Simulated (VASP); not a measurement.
**SnS: electric field gradients with PBE**

SnS:

```
CELL_PARAMETERS angstrom
2.07400 -5.74000 0.00000
2.07400 5.74000 0.00000
0.00000 0.00000 4.17700
ATOMIC_POSITIONS crystal
Sn 0.88000 0.12000 0.25000
Sn 0.12000 0.88000 0.75000
S 0.65100 0.34900 0.25000
S 0.34900 0.65100 0.75000
```

Measurements of this composition are mostly on another form, of space group No. 62.

```json
{
  "Program": "VASP 6.6.1",
  "Task": "electric field gradients",
  "Functional": "PBE",
  "Potentials or basis": "VASP PAW PBE potentials, release 64 (Sn_d, S)",
  "Cutoff": "520 eV",
  "k mesh": "7 × 7 × 7",
  "Occupations": "fermi-dirac, width 0.01 eV",
  "Spin": "no spin polarisation",
  "Dipole correction": "no",
  "Further INCAR settings": "ALGO = Fast; EDIFF = 1e-08; NBANDS = 28"
}
```

```yaml
Pressure: -1.4 GPa
Largest_force: 0.428 eV/Å
Band_gap_on_the_k_mesh: 0.84 eV, indirect (least direct gap 0.98 eV)
```

Forces on the atoms (eV/Å):
```
Sn   0.000  0.428  0.000
Sn   0.000 -0.428  0.000
S    0.000 -0.034  0.000
S    0.000  0.034  0.000
```

Stress tensor (GPa, compression positive):
```
-1.91  0.00  0.00
 0.00 -0.41  0.00
 0.00  0.00 -1.92
```

Levels at points of the mesh, in eV from the valence-band top:
```
           k point  band 18  band 19  band 20  band 21  band 22  band 23
(0.00, 0.00, 0.00)    -2.18    -1.71    -0.54     3.86     3.91     4.08
```

Electric field gradients, principal values (V/Å²):
| atom | Vxx | Vyy | Vzz |
| --- | --- | --- | --- |
| 1 Sn | 66.655 | 85.794 | -152.449 |
| 2 Sn | 66.655 | 85.794 | -152.449 |
| 3 S | -1.385 | -2.590 | 3.975 |
| 4 S | -1.385 | -2.590 | 3.975 |

Run time: 4.8 min on 1 thread of Intel(R) Xeon(R) Platinum 8488C (Sapphire Rapids), on a shared host, peak memory 0.34 GiB.

Caveat: spin-orbit coupling is left out, which moves the levels of the heavy elements; an odd mesh through Γ misses points on the zone boundary, where band edges often lie; the cell was measured hot, at 905 K.
